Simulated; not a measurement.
**ZrTiN2: relaxation of cell and atoms with HSE06**

The system is ZrTiN2.

```xyz
4
Lattice="3.1587 0.0000 0.0000 0.0000 3.1587 0.0000 0.0000 0.0000 4.4597" Properties=species:S:1:pos:R:3 pbc="T T T"
Zr    0.0000    0.0000    0.0000
Ti    1.5794    1.5794    2.2298
N     1.5794    1.5794    0.0000
N     0.0000    0.0000    2.2298
```

The cell comes from a database or a generator and needn't be the stable form of this composition.

| Property | Result |
| --- | --- |
| Program | unnamed code |
| Task | relaxation of cell and atoms |
| Functional | HSE06 |
| Potentials or basis | built-in PAW |
| Cutoff | 420 eV (not typed: the program's choice for these potentials) |
| k mesh | 6 × 6 × 4 |
| Occupations | fermi-dirac, width 0.05 eV |
| Spin | no spin polarisation |

* Relaxed volume: 10.73 Å³/atom
* Relaxed cell: a = 3.122 Å, b = 3.122 Å, c = 4.405 Å, α = 90.00°, β = 90.00°, γ = 90.00°
* Space group after relaxing (to 0.05 Å): P4/mmm (No. 123)
* Energy gained by relaxing: 11.9 meV/atom
* Ionic steps: 7
* Pressure after relaxing: 0.0 GPa
* Band gap on the k mesh: none (metal or under the smearing width)

Step by step:
| step | energy change (eV) | largest force (eV/Å) | volume (Å³) |
| --- | --- | --- | --- |
| 1 | 0.0000 | 0.0000 | 44.50 |
| 2 | -0.0467 | 0.0000 | 42.47 |
| 3 | -0.0503 | 0.0000 | 42.97 |
| 4 | -0.0504 | 0.0000 | 42.95 |
| 5 | -0.0475 | 0.0000 | 42.95 |
| 6 | -0.0476 | 0.0000 | 42.93 |
| 7 | -0.0476 | 0.0000 | 42.93 |

Final structure:
```xyz
4
Lattice="3.1219 0.0000 0.0000 0.0000 3.1219 0.0000 0.0000 0.0000 4.4048" Properties=species:S:1:pos:R:3 pbc="T T T"
Zr    0.0000    0.0000    0.0000
Ti    1.5610    1.5610    2.2024
N     1.5610    1.5610    0.0000
N     0.0000    0.0000    2.2024
```

Levels at points of the mesh, in eV from the Fermi level:
| k point | band 13 | band 14 | band 15 | band 16 | band 17 | band 18 | band 19 | band 20 | band 21 |
| --- | --- | --- | --- | --- | --- | --- | --- | --- | --- |
| (0.00, 0.00, 0.00) | -4.08 | -3.74 | -3.14 | -3.14 | -3.08 | -0.54 | -0.54 | -0.33 | 1.10 |
| (0.00, 0.00, -0.50) | -4.29 | -4.29 | -4.12 | -4.12 | -2.52 | -2.09 | 1.31 | 1.73 | 1.73 |
| (0.00, -0.50, 0.00) | -6.82 | -6.53 | -5.90 | -5.17 | 0.82 | 1.35 | 1.97 | 2.89 | 2.91 |
| (0.00, -0.50, -0.50) | -7.07 | -7.03 | -6.29 | -6.27 | 1.78 | 2.09 | 2.15 | 4.25 | 4.39 |
| (-0.50, -0.50, 0.00) | -4.59 | -3.93 | -3.93 | -3.75 | -3.75 | -3.54 | 2.20 | 2.64 | 2.77 |
| (-0.50, -0.50, -0.50) | -6.49 | -6.49 | -5.39 | -5.39 | 0.63 | 0.63 | 2.04 | 2.04 | 2.64 |

It took 2.3 min on 1 × NVIDIA H100 80GB HBM3 with 2 threads of AMD EPYC 7R13 Processor (Zen 3), with other jobs on the host, peak memory 2.7 GiB.

Caveat: the plane-wave basis is chosen anew once the cell has moved, so the energies of steps on either side of that aren't comparable; the pressure holds a Pulay correction of +0.4 GPa for the finite cutoff; the PAW data sets come from PBE, with cores solved anew for the run's functional, which leaves a small shift of forces and pressure.
